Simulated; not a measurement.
Runs of the program on GaNi. It takes space group Pm-3m (No. 221, cubic). The conventional cell has a = 2.886 Å, b = 2.886 Å, c = 2.886 Å, α = 90.00°, β = 90.00°, γ = 90.00°. Ga (site symmetry m-3m) has 8 Ni at 2.50 Å as nearest neighbours. Around Ni (site symmetry m-3m) lie 8 Ga at 2.50 Å.

```tsv
spin	fixed moment (μB)	k mesh	gap on the mesh (eV)	pressure (GPa)	moment (μB)
collinear, program default start	0.0	8 × 8 × 8	-	(a)	0.00
collinear, ferromagnetic start	0.2	8 × 8 × 8	-	(b)	0.20
off	-	9 × 9 × 9	none	5.6	-
collinear, random start	-	9 × 9 × 9	none	5.6	0.00
collinear, ferromagnetic start	1.0	8 × 8 × 8	-	11.2	1.00
collinear, ferromagnetic start	0.5	8 × 8 × 8	-	6.9	0.50
collinear, ferromagnetic start	1.2	8 × 8 × 8	-	14.4	1.20
collinear, ferromagnetic start	0.8	8 × 8 × 8	-	8.9	0.80
collinear, ferromagnetic start	2.0	8 × 8 × 8	-	28.2	2.00
collinear, ferromagnetic start	-	9 × 9 × 9	none	5.6	0.00
collinear, ferromagnetic start	1.5	8 × 8 × 8	-	19.3	1.50
```

Alike in all rows: task single point; level PBE; potentials or basis built-in PAW; cell as given; cutoff (eV) 420; smearing fermi-dirac 0.05 eV.

Problem. Estimate the missing entries.

Solution. (a) 5.5; (b) 5.7.

Caveats: the total moment is fixed, so each spin has its own Fermi level (some runs); the thresholds are loose for stress (some runs); the starting moments weren't kept (some runs); the pressure on the cell as given is tens of GPa (some runs).

A k mesh can miss the band edges, and the runs leave out spin-orbit coupling on Ga.

A gap of «none» marks a metal or a gap under the smearing width.

Time and hardware: 11 timed runs behind this (PBE single point; inputs of 2 atoms) took 0.65 to 1.7 s of wall time each (median 1.2 s), on 2 threads of Arm Neoverse V2. Launch command: `dft run input.yaml --threads 2 --pin off --max-ram 5632MiB --backend cpu --events-out ev --progress --plain --runs-dir out`. The hosts were shared, and the program was a development build.
